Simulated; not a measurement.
## CuO: relaxation of cell and atoms with PBE

CuO:

```
Cu O
1.0
    -2.34185    1.71130    0.00000
     0.85003    0.00000   -5.05787
    -2.34185   -5.13390    0.00000
Cu O
4 4
Direct
  0.24800 0.00060 0.24330
  0.74800 0.00060 0.74330
  0.99800 0.50060 0.49330
  0.49800 0.50060 0.99330
  0.70720 0.75060 0.28410
  0.20720 0.75060 0.78410
  0.78880 0.25060 0.20250
  0.30482 0.24579 0.75612
```

The cell isn't the ideal one: atom 8 moved 0.30 Å.

| Quantity | Value |
| --- | --- |
| Program | unnamed code |
| Task | relaxation of cell and atoms |
| Functional | PBE |
| Potentials or basis | built-in PAW |
| Cutoff | 420 eV (not typed: the program's choice for these potentials) |
| k mesh | 9 × 5 × 5 |
| Occupations | fermi-dirac, width 0.05 eV |
| Spin | no spin polarisation |

```yaml
Relaxed_volume: 11.20 Å³/atom
Relaxed_cell: a = 2.950 Å, b = 5.148 Å, c = 6.592 Å, α = 90.00°, β = 116.45°, γ = 90.00°
Space_group_after_relaxing_to_0.05_Å: P4_2/mmc (No. 131)
Energy_gained_by_relaxing: 93.7 meV/atom
Ionic_steps: 21
Pressure_after_relaxing: 0.0 GPa
Band_gap_on_the_k_mesh: none (metal or under the smearing width)
```

The path:
```tsv
step	energy change (eV)	largest force (eV/Å)	volume (Å³)
1	0.0000	2.6268	81.08
2	-0.2890	1.7301	84.21
3	-0.5141	0.3532	86.84
4	-0.5603	0.0124	87.22
5	-0.5609	0.0158	87.29
6	-0.5611	0.0102	87.26
7	-0.6574	0.0095	87.26
8	-0.7056	0.0083	88.79
9	-0.7090	0.0160	89.30
10	-0.7101	0.0072	89.15
11	-0.7099	0.0028	89.20
12	-0.7367	0.0037	89.20
13	-0.7440	0.0025	89.47
14	-0.7444	0.0006	89.57
15	-0.7444	0.0007	89.56
16	-0.7486	0.0005	89.56
17	-0.7493	0.0018	89.60
18	-0.7493	0.0006	89.61
19	-0.7498	0.0006	89.61
20	-0.7499	0.0003	89.61
21	-0.7499	0.0003	89.61
```

Final structure:
```
Cu O
1.0
    -2.08187    2.08337   -0.16328
     0.40304    0.00004   -5.13190
    -2.08297   -6.25163   -0.16342
Cu O
4 4
Direct
  0.25000 0.00000 0.25000
  0.75000 0.00000 0.75000
  0.00000 0.50000 0.50000
  0.50000 0.50000 0.00000
  0.75000 0.74976 0.25001
  0.24999 0.74976 0.75001
  0.75001 0.25024 0.24999
  0.25001 0.25024 0.74999
```

Levels at points of the mesh, in eV from the Fermi level:
```csv
k point,band 46,band 47,band 48,band 49,band 50,band 51,band 52,band 53,band 54,band 55
"(0.00, 0.00, 0.00)",-1.85,-1.54,-1.48,0.22,0.48,0.68,0.69,1.36,3.71,5.79
```

Wall time 10 min on 4 threads of Arm Neoverse N1, with other jobs on the host, peak memory 0.79 GiB.

Caveat: the plane-wave basis is chosen anew once the cell has moved, so the energies of steps on either side of that aren't comparable; the pressure holds a Pulay correction of +0.6 GPa for the finite cutoff; the run has no spin polarisation; semilocal functionals often make such compounds metallic where correlation or magnetic order opens a gap, which also shifts bond lengths. PBE usually gives volumes a little too large and moduli too small.
